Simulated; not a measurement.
Varying the input for Rb2S

All trials start from this input:

```yaml
crystal:
  lattice:
    - [0.0, 3.825, 3.825]
    - [3.825, 0.0, 3.825]
    - [3.825, 3.825, 0.0]
  atoms:
    - { symbol: Rb, position: [0.25, 0.25, 0.25] }
    - { symbol: Rb, position: [0.75, 0.75, 0.75] }
    - { symbol: S, position: [0.0, 0.0, 0.0] }
basis:
  ecutwfc: 420
kpoints:
  mp_grid: { grid: [4, 4, 4] }
hamiltonian:
  xc: pbe
scf:
  occupations: { method: gaussian, width: 0.1 }
output:
  forces: true
  stress: true
  eigenvalues: true
```

Command:

```bash
dft run input.yaml --threads 1 --pin off --max-ram 1331MiB --backend cpu --events-out ev --progress --plain --runs-dir out
```

The run converges in 6 SCF iterations on 8 irreducible k-points: pressure 1.30 GPa, gap on the sampled k-points 2.11 eV.

The inputs are trials, many of them unsound on purpose. Their numbers show the effect of the settings and aren't properties of the material. Each trial's input is given as a difference from the reference's; energies are extrapolated to zero smearing where there is one, and pressure is positive in compression.

Trial 1:

```diff
 crystal:
+  cell: [4, 4, 4]
 basis:
-  ecutwfc: 420
+  ecutwfc: 270
+  ecutrho_ratio: 6
 scf:
+  max_iter: 91
 output:
+  dos: { method: smearing }
```

The program refuses the input:

```text
Error: YAML parse error: error: line 10 column 3: unknown field `cell`, expected one of checkpoint, saddle_side, structure_sha256, lattice, periodic, space_group, setting, atoms, reduce_to_primitive, conventional_axes, supercell, defects, symmetry, host
```

Next try, without the unknown key:

```diff
 crystal:
-  cell: [4, 4, 4]
```

The run converges in 6 SCF iterations on 8 irreducible k-points: energy 12.6 meV per atom above the reference, pressure 1.31 GPa, gap on the sampled k-points 2.12 eV. It warns that the cutoff lies under the recommended one, 420 eV for these potentials.

Trial 2:

```diff
 basis:
-  ecutwfc: 420
+  ecutwfc: "18 Ry"
 hamiltonian:
+  hubbard: { sites: [{ species: S, l: p, u_eff: 2.2 }] }
```

The run converges in 7 SCF iterations on 8 irreducible k-points: pressure 1.05 GPa (unreliable at so low a cutoff), gap on the sampled k-points 2.80 eV. It warns that the cutoff lies under the recommended one, 420 eV for these potentials. Under a U the state reached may not be the lowest.

Trial 3:

```diff
 hamiltonian:
-  xc: pbe
+  xc: revpbe
 scf:
-  occupations: { method: gaussian, width: 0.1 }
+  occupations: { method: gaussian, width: 0.32 }
```

The run converges in 6 SCF iterations on 8 irreducible k-points: pressure 2.26 GPa, gap on the sampled k-points 2.36 eV.

Trial 4:

```diff
 crystal:
   atoms:
-    - { symbol: Rb, position: [0.75, 0.75, 0.75] }
+    - { symbol: Rb, position: [0.75, 0.75, 0.75], spin: -1.0 }
 kpoints:
-  mp_grid: { grid: [4, 4, 4] }
+  mp_grid: { grid: [1, 1, 1] }
 scf:
+  lower_state_search: "off"
+  sigma: 0.05
+  max_iter: 61
 output:
+  populations: true
+magnetization:
+  spin_polarized: true
```

The program refuses the input:

```text
Error: YAML parse error: error: line 19 column 3: unknown field `sigma`, expected one of max_iter, algorithm, n_extra_bands, self_checks, convergence, lower_state_search, omitted_lower_state_checks, lower_solution_reach, mixing, occupations, eigensolver, initial_density, exx
```

Next try, without the unknown key:

```diff
 scf:
-  sigma: 0.05
```

The run converges in 12 SCF iterations on 1 irreducible k-point: energy 209 meV per atom below the reference, pressure -4.61 GPa, gap on the sampled k-points 2.66 eV, cell moment 0.00 μB. It warns that the starting moments were lost.

Trial 5:

```diff
 kpoints:
-  mp_grid: { grid: [4, 4, 4] }
+  mp_grid: { grid: [2, 2, 2], shift: [0.5, 0.5, 0.5] }
 scf:
-  occupations: { method: gaussian, width: 0.1 }
+  occupations: { method: fixed }
+  n_extra_bands: 2
+  convergence: { dr2_threshold: "1e-5 eV" }
```

The run converges in 6 SCF iterations on 2 irreducible k-points: energy 0.28 meV per atom below the reference, pressure 1.30 GPa, largest force 0.038 eV/Å, gap on the sampled k-points 3.26 eV. It warns that the SCF threshold is loose for the forces; that the SCF threshold is loose for the stress; that the mesh lowers the symmetry.

Trial 6:

```diff
 basis:
+  xc_grid: 1
 kpoints:
-  mp_grid: { grid: [4, 4, 4] }
+  mp_grid: { grid: [1, 5, 3] }
 scf:
+  mixing: { algorithm: broyden, beta: 0.31 }
+  algorithm: density_mixing
+  max_iter: 80
```

The run converges in 7 SCF iterations on 8 irreducible k-points: energy 44.5 meV per atom below the reference, pressure 0.25 GPa, largest force 0.312 eV/Å, gap on the sampled k-points 2.16 eV. It warns that the mesh lowers the symmetry.

Trial 7 (volume scaled):

```diff
 crystal:
   lattice:
-    - [0.0, 3.825, 3.825]
-    - [3.825, 0.0, 3.825]
-    - [3.825, 3.825, 0.0]
+    - [0.0, 3.8877160648, 3.8877160648]
+    - [3.8877160648, 0.0, 3.8877160648]
+    - [3.8877160648, 3.8877160648, 0.0]
 basis:
-  ecutwfc: 420
+  ecutwfc: 260
 kpoints:
-  mp_grid: { grid: [4, 4, 4] }
+  mp_grid: { grid: [4, 4, 4], shift: [0.5, 0.5, 0] }
 hamiltonian:
+  pseudopotentials: { kind: nc }
```

The run converges in 7 SCF iterations on 11 irreducible k-points: pressure 0.35 GPa (unreliable at so low a cutoff), gap on the sampled k-points 2.56 eV. It warns that the cutoff lies under the recommended one, 770 eV for these potentials; that the mesh lowers the symmetry.

Trial 8:

```diff
 basis:
-  ecutwfc: 420
+  ecutwfc: 630
 kpoints:
-  mp_grid: { grid: [4, 4, 4] }
+  mp_grid: { grid: [5, 1, 4] }
 output:
+  dos: { method: smearing }
```

The run converges in 6 SCF iterations on 11 irreducible k-points: energy 45.1 meV per atom below the reference, pressure 0.25 GPa, largest force 0.311 eV/Å, gap on the sampled k-points 2.11 eV. It warns that the mesh lowers the symmetry.

Wall time of the runs with 3 atoms in the input, where recorded: PBE single point (7 runs), 2 to 5.8 s each; revPBE single point, 3.2 s; PBE+U single point, 3.3 s. They ran on one thread (processor not recorded). Each time covers all that its run computed. The program was a development build.
